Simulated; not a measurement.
**SrC$_{2}$: the gap against volume**

SrC$_{2}$, I4/mmm, a = 4.050 Å, c = 6.744 Å. The structure is a COD entry; whether it is the stable form wasn't checked. The program: PBEsol, PAW, 420 eV, Γ-centred 10×10×10 mesh on 3 atoms, Gaussian smearing 0.02 eV; no spin polarisation. Shape and atoms are relaxed at each volume; x = ln(V/V0) with V0 = 18.437 Å³/atom. The gap is read at the mesh points alone.

| x | gap y (eV) |
| --- | --- |
| -0.0619 | 1.184 |
| -0.0305 | 1.305 |
| 0.0000 | 1.417 |
| 0.0296 | 1.522 |
| 0.0583 | ? |

Q: Fit a straight line to the other rows, give the volume deformation potential of the gap and its pressure coefficient, and predict the missing gap. B0 = 51.5 GPa.

A: Means x = -0.01570, y = 1.3570; Σ(Δx)² = 0.004652, ΣΔxΔy = 0.01718; the slope is their ratio. y = 1.4150 + 3.6927 x. The slope is the deformation potential a = dE_g/d ln V = 3.69 eV, and dE_g/dP = −a/B0 = -71.7 meV/GPa. At x = 0.0583 the fit asked for gives 1.630 eV. The run gave 1.620 eV, so the fit is 0.010 eV too high, 2.3 % of the span of the series, against an rms of 0.002 eV on the fitted rows. The row lies outside the fitted range. With a term in x² added, a fit to the same known rows predicts 1.619 eV, so most of the miss is curvature that the known rows already hold.

Semilocal functionals give gaps under the measured ones; changes of the gap mostly carry over better.

Wall time of the runs with 3 atoms in the input, where recorded: PBEsol fixed-volume relaxation (4 runs), 19 to 20 s each on one thread of Arm Neoverse V2; PBEsol cell relaxation, 35 s on one thread of Arm Neoverse N1. Each time covers all that its run computed. The hosts were shared, so the times are rough. The program was a development build.
